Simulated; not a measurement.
# ZrS3: the band gap up the ladder of functionals

An exercise on one series of results from a longer session: the logs are not shown, and one member is left open.

Program: an electronic-structure code. PAW datasets, plane waves. Calculated at 0 K for a non-magnetic cell.

### The structure to begin with

The cell was relaxed beforehand with r2SCAN+rVV10.

Space group P2_1/m (No. 11), monoclinic; a = 5.152 Å, b = 3.638 Å, c = 9.009 Å, β = 97.4° in the conventional setting, 20.93 Å³ an atom. Zr has 8 S at 2.61–2.73 Å; S has 1 S at 2.07 Å and 2 Zr at 2.62 Å; S has 4 Zr at 2.61–2.73 Å; S has 1 S at 2.07 Å and 2 Zr at 2.61 Å.

Structure file:

Space group P2_1/m (No. 11). a = 5.152 Å, b = 3.638 Å, c = 9.009 Å, α = 90.00°, β = 97.40°, γ = 90.00°
| atom | site | symmetry | x | y | z |
| --- | --- | --- | --- | --- | --- |
| Zr | 2e | m | 0.2847 | 0.7500 | 0.6546 |
| S | 2e | m | 0.8737 | 0.7500 | 0.1684 |
| S | 2e | m | 0.2374 | 0.2500 | 0.4455 |
| S | 2e | m | 0.5272 | 0.2500 | 0.8284 |

Set-up of the first run:

Contents of input.yaml:

```yaml
crystal:
  lattice:
    - [5.1518668903, 0.0, 0.0059476745]
    - [0.0, 3.6378875613, 0.0]
    - [-1.1711971061, 0.0, 8.9329220403]
  atoms:
    - { symbol: Zr, position: [0.2847249022, 0.75, 0.65460007] }
    - { symbol: Zr, position: [0.7152750978, 0.25, 0.34539993] }
    - { symbol: S, position: [0.8736688389, 0.75, 0.1683991211] }
    - { symbol: S, position: [0.1263311611, 0.25, 0.8316008789] }
    - { symbol: S, position: [0.2374326053, 0.25, 0.4455089844] }
    - { symbol: S, position: [0.7625673947, 0.75, 0.5544910156] }
    - { symbol: S, position: [0.5271935337, 0.25, 0.8283988505] }
    - { symbol: S, position: [0.4728064663, 0.75, 0.1716011495] }
kpoints:
  mp_grid: { grid: [6, 8, 4] }
  band_path:
    path:
      - [0.0, 0.0, 0.0]
      - [-4.142794660765e-36, 0.5, -5.316079126499e-18]
      - [4.525197981638e-20, 0.5, 0.5]
      - [-2.377047420843e-20, -5.986857750692e-35, 0.5]
      - [0.0, 0.0, 0.0]
      - [-0.5, -2.459077365111e-19, 0.5]
      - [-0.5, 0.5, 0.5]
      - [-4.142794660765e-36, 0.5, -5.316079126499e-18]
      - [-0.5, 0.5, -5.586828417242e-17]
      - [-0.5, -2.459077365111e-19, -5.586828417242e-17]
      - [0.0, 0.0, 0.0]
    npoints: 10
hamiltonian:
  xc: pbe
scf:
  occupations: { method: fermi_dirac, width: 0.02 }
  n_extra_bands: 6
output:
  forces: true
  stress: true
  eigenvalues: true
  write_density: true
  write_potential: true
  elf: true
  volumetric_format: npy
```

Started as:

```sh
$ dft run input.yaml --threads 4 --pin off --max-ram 5529MiB --backend cpu --events-out ev --progress --plain --runs-dir out
```

Among the steps run: Band structure with PBE; r2SCAN at the same geometry; HSE06 at the same geometry; PBE+SOC; PBE0 at the same geometry.

One table of the session follows, with a row left open; its other results are not shown here.

```
  level  gap (eV)
    PBE      1.11
 r2SCAN      1.46
  HSE06      1.99
PBE+SOC      1.11
   PBE0         ?
```

Estimate the missing values for PBE0.

**Answer.** gap (eV): 2.71. In the column «gap (eV)» it is the highest.

Meshes: PBE 6×8×4, r2SCAN 6×8×4, HSE06 4×4×2, PBE+SOC 6×8×4, PBE0 4×4×2

The gap runs from 1.11 eV (PBE+SOC) to 2.71 eV (PBE0). PBE reaches 56 % of the HSE06 value, and r2SCAN 73 %. PBE0 lies 0.71 eV above HSE06, which differs from it by screening the long-range exchange.

Limits of these values: Warnings in the runs' records: stress exchange threshold loose, stress scf threshold loose.

Cost: 5 timed runs behind this (inputs of 8 atoms) took 13 s to 1.9 min of wall time each (median 79 s), on 4 threads of Arm Neoverse V1. Among them: PBE band structure, 13 s; r2SCAN single point, 20 s; HSE06 single point, 1.9 min; PBE0 single point, 1.9 min. This isn't a like-for-like benchmark. The hosts were shared, so the times are rough. The program was a development build.
